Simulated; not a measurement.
# HgSe: stiffness from a series of strains

```yaml
crystal:
  lattice:
    - [0.00000, 3.03600, 3.03600]
    - [3.03600, 0.00000, 3.03600]
    - [3.03600, 3.03600, 0.00000]
  atoms:
    - { symbol: Hg, position: [0.00000, 0.00000, 0.00000] }
    - { symbol: Se, position: [0.75000, 0.75000, 0.75000] }
```

Atom numbers follow the list: Hg1, Se2.

The cell is COD entry 1538962, as deposited and not checked against the literature; nothing was relaxed.

No spin–orbit coupling, which matters for the heavy atoms here.

These are results of DFT, PBEsol, all-electron LAPW, scalar-relativistic, not measurements.

Sampling and basis: a Γ-centred 9×9×9 k mesh, Fermi–Dirac smearing of 0.02 eV, basis error target 0.25 meV/atom, no spin polarisation.

The strain is applied along the Cartesian axes of the cell as listed (the other components stay zero). Fractional coordinates are held (clamped ions).

σ is the change of stress from the unstrained cell, whose pressure is 1.68 GPa (positive in compression); in σ tension is positive, so slopes are stress–strain coefficients at that pressure. In a metal the k mesh adds noise.

Only quantities that a quadratic follows smoothly over the whole series are listed; rougher ones are left out.

| εzz | σzz (GPa) | σxx (GPa) |
| --- | --- | --- |
| -0.0200 | -1.40 | -1.19 |
| -0.0100 | -0.69 | -0.58 |
| 0.0000 | 0.00 | 0.00 |
| 0.0200 | 1.33 | 1.05 |

Task: Fit the series and read off the stiffness at zero strain.

Result: Least-squares fits y = p0 + p1 x + p2 x² to the rows give σzz (GPa): p1 = 68.2, p2 = -89; σxx (GPa): p1 = 56, p2 = -170. So C11 = 68 GPa and C12 = 56 GPa, which gives B = (C11 + 2 C12)/3 = 60 GPa.

Task: One run, at εzz = 0.0100, is withheld. Predict its row.

Result: The fits give 0.67, 0.54; the run gave 0.67, 0.54.

Cost: 5 timed runs behind this (inputs of 2 atoms) needed 46 to 61 s of wall time each (median 50 s), on one thread of Arm Neoverse V2 or Intel Xeon 6975P-C (Granite Rapids). Launch command: `dft run input.yaml --threads 1 --pin off --max-ram 3072MiB --backend cpu --events-out ev --progress --plain --runs-dir out`. The hosts were shared, and the program was a development build.
